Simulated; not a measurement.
## 139La NMR of the central transition in La3Si2S8I

Cell: a refined structure from the COD, atoms as given.

```cif
data_La3Si2S8I
_symmetry_space_group_name_H-M 'C2/c'
_symmetry_Int_Tables_number 15
_cell_length_a 16.1100
_cell_length_b 7.9175
_cell_length_c 10.9310
_cell_angle_alpha 90.000
_cell_angle_beta 97.940
_cell_angle_gamma 90.000
loop_
_atom_site_label
_atom_site_type_symbol
_atom_site_symmetry_multiplicity
_atom_site_Wyckoff_symbol
_atom_site_fract_x
_atom_site_fract_y
_atom_site_fract_z
La1 La 8 f 0.1965 0.1195 0.1799
La5 La 4 e 0.5000 0.0947 0.2500
Si Si 8 f 0.6597 0.9626 0.5295
S11 S 8 f 0.6450 0.7568 0.6465
S15 S 8 f 0.7806 0.0690 0.5854
S19 S 8 f 0.5684 0.1521 0.5423
S23 S 8 f 0.6504 0.8987 0.3409
I I 4 e 0.5000 0.4843 0.7500
```

One atom of each set is listed; the run and its k-mesh use a cell of 28 atoms with edges of 8.98, 8.98, 10.93 Å.

All values are calculated (DFT, PBE, plane waves and PAW, scalar-relativistic, 420 eV cutoff, Γ-centred 4×4×3 k-points, Fermi–Dirac smearing 0.02 eV), not measured.

139La has I = 7/2 and Q = 206.0 mb (Pyykkö 2018); at 21.1 T its Larmor frequency is ν₀ = 127.9 MHz (from the bare nuclear moment; shielding lowers the observed one by a per cent or two). Only the quadrupole interaction is simulated: positions count from each site's isotropic chemical shift, and shift anisotropy, dipolar and J coupling are left out.

Problem. What does the 139La spectrum (static powder) show for each site?

Solution. 

```tsv
site	first shell	C_Q (MHz)	η	P_Q (MHz)	δ_QIS (ppm)	breadth (kHz)
La1	8 S at 2.95–3.12 Å, 1 I at 3.46 Å	-34.8	0.92	39.4	-243	232
La5	8 S at 2.93–3.30 Å, 1 I at 3.33 Å	-53.6	0.27	54.2	-459	371
```

δ_QIS = −(ν_Q²/30ν₀²)[I(I+1) − 3/4](1 + η²/3) × 10⁶ ppm with ν_Q = 3|C_Q|/[2I(2I−1)]; it falls as 1/B₀² in ppm, and the breadth as 1/B₀ in kHz.

The largest force is 0.3 eV/Å, so the atoms aren't at the calculated equilibrium and relaxing them would move these values. Without spin–orbit coupling the gradients at and beside I can be off by some per cent, at some sites by more.

Hardware: 1 thread of Intel Xeon Platinum 8488C (Sapphire Rapids) (x86_64; 4 cores open to the job, memory cap 3.0 GiB, no GPU), a shared host with a load of 0.4 a core. Wall time 2.1 min, CPU time 2.1 min, peak memory 1.8 GiB.
